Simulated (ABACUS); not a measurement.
SnP under changes of volume

One of the cells (21.470 Å³/atom); the others are scaled copies at fixed shape and fractional positions:

```
Sn P
1.0
     0.00000    2.77934    2.77934
     2.77934    0.00000    2.77934
     2.77934    2.77934    0.00000
Sn P
1 1
Direct
  0.50000 0.50000 0.50000
  0.00000 0.00000 0.00000
```

The cell comes from a database or a generator and needn't be the stable form of this composition.

```yaml
Program: ABACUS 3.10.1
Functional: PBE
Potentials_or_basis: PseudoDojo NC SR 0.4.1 PBE standard
Cutoff: 993 eV
Density_cutoff: 3973 eV
Basis: plane waves
k_mesh: 8 × 8 × 8
Occupations: fermi-dirac, width 0.05 eV
Spin: no spin polarisation
```

```tsv
volume (Å³/atom)	energy over the lowest point (meV/atom)	pressure (GPa)
20.181	35.42	7.2
20.611	18.99	5.1
21.040	8.03	3.2
21.470	1.92	1.5
21.899	0.00	0.1
22.328	1.64	-1.2
22.758	?	?
```

Question: What does the run at 22.758 Å³/atom give?

Answer: Energy over the lowest point 6.47 meV/atom; pressure -2.4 GPa.

Worked out: A Birch-Murnaghan fit of order 3 (a polynomial in V^(-2/3)) to the other rows has its minimum at 21.91 Å³/atom with B0 = V·E''(V) = 69 GPa and B' = 6.3. It gives 6.46 meV/atom at 22.758 Å³/atom, against the run's 6.47, and -dE/dV = -2.3 GPa, against -2.4.

Energies are extrapolated to zero smearing.

Cost: 7 timed runs behind this (PBE equation of state; inputs of 2 atoms) needed 8.8 to 9.8 s of wall time each (median 9.6 s), on 4 MPI ranks of Intel Xeon Platinum 8259CL (Skylake/Cascade Lake). Launch command: `OMP_NUM_THREADS=1 mpirun -np 4 abacus > log`. The hosts were shared with other jobs.
